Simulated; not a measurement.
**Se on an O site in MgO, calculated**

Computed with a plane-wave PAW code (scalar-relativistic, PAW set soft_2): PBE, no spin polarisation, 420 eV cutoff, k-mesh 2×2×2 shifted by half a step.

The relaxed host crystal (Kohn–Sham gap 4.46 eV):

```
Mg O
1.0
     0.00000    2.12679    2.12679
     2.12679    0.00000    2.12679
     2.12679    2.12679    0.00000
Mg O
1 1
Direct
  0.00000 0.00000 0.00000
  0.50000 0.50000 0.50000
```

Supercell of 32 atoms, rows of the matrix [[-1,3,-1],[3,-1,-1],[-1,-1,-1]] times the cell vectors; Se on an O site at (0.500, 0.500, 0.500) in fractions of the cell above. Atoms are relaxed at the host's cell.

Distances from the Se atom (Å), by shell of the perfect crystal:

```
shell  perfect crystal  relaxed, charge 0
 6 Mg             2.13               2.32
```

| charge | gap of the cell on the mesh (eV) | carriers |
| --- | --- | --- |
| 0 | 5.50 | none in the bands |

On this mesh the host's own supercell has a gap of 5.90 eV.

Formation energy of the neutral defect: 7.29 eV, taking atoms from and to the elements' standard states (no corrections for gases), so it belongs to those chemical potentials alone.

Relaxed cell at charge 0:

```
MgO Se_O charge 0
1.0
     4.2536   -4.2536    4.2536
    -4.2536    4.2536    4.2536
    -4.2536   -4.2536   -4.2536
Mg Se O
16 1 15
Direct
  0.2500 0.7271 0.9771
  0.5000 0.7500 0.7500
  0.7500 0.7500 0.5000
  0.9771 0.0000 0.9771
  0.2500 0.0000 0.7500
  0.9771 0.7271 0.2500
  0.7500 0.2500 0.0000
  0.5229 0.0000 0.5229
  0.7500 0.0000 0.2500
  0.0000 0.2500 0.7500
  0.5000 0.5000 0.0000
  0.2500 0.2729 0.5229
  0.7500 0.5000 0.7500
  0.5229 0.2729 0.2500
  0.0000 0.5000 0.5000
  0.2500 0.5000 0.2500
  0.2500 0.0000 0.2500
  0.5052 0.0000 0.9948
  0.7500 0.0000 0.7500
  0.9948 0.2552 0.2500
  0.2500 0.2552 0.9948
  0.9948 0.0000 0.5052
  0.7500 0.5000 0.2500
  0.5052 0.2552 0.7605
  0.7605 0.2552 0.5052
  0.9948 0.4895 0.9948
  0.5052 0.7448 0.2500
  0.2500 0.5000 0.7500
  0.7395 0.7448 0.9948
  0.5052 0.5105 0.5052
  0.9948 0.7448 0.7395
  0.2500 0.7448 0.5052
```

Caveats: semilocal functionals make gaps too small, which shifts levels too; small supercell, so energies and levels can be off by tenths of an eV; the atoms kept the symmetry of the start, so a distorted state could lie lower.

Selenium on the oxygen site is isovalent: as selenide it takes the place of an oxide ion, which fits the absence of carriers in the bands. The main effect is one of size. The six Mg neighbours move outward from 2.13 to 2.32 Å, yet the Mg–Se contacts remain much shorter than in magnesium selenide, so the surrounding oxide lattice holds the large anion under strong compression. This strain, together with the loss of strong Mg–O bonding in exchange for weaker Mg–Se bonding, probably accounts for the high formation energy of 7.29 eV and suggests very low equilibrium solubility under the stated chemical potentials.

The gap on the mesh falls from 5.90 to 5.50 eV, probably because Se 4p states lie above the O 2p valence states, selenium being less electronegative. Since the shifted mesh misses the zone centre, where MgO has its direct gap, this difference does not measure the narrowing of the fundamental gap or establish how deep a selenium-derived level would lie.

Cost: 4 of the runs behind this (inputs of 2 to 32 atoms) took 0.51 to 6.5 s of wall time each, on 8 threads of Arm Neoverse V2. Of these: PBE cell relaxation (2 atoms), 1.4 s; PBE single point (32 atoms), 1.6 s; PBE relaxation (32 atoms), 6.5 s. Launch command: `dft run input.yaml --threads 8 --pin off --max-ram 16384MiB --backend cpu --events-out ev --progress --plain --runs-dir out`. This isn't a like-for-like benchmark. The machines were shared, so the times are rough. The program was a development build.
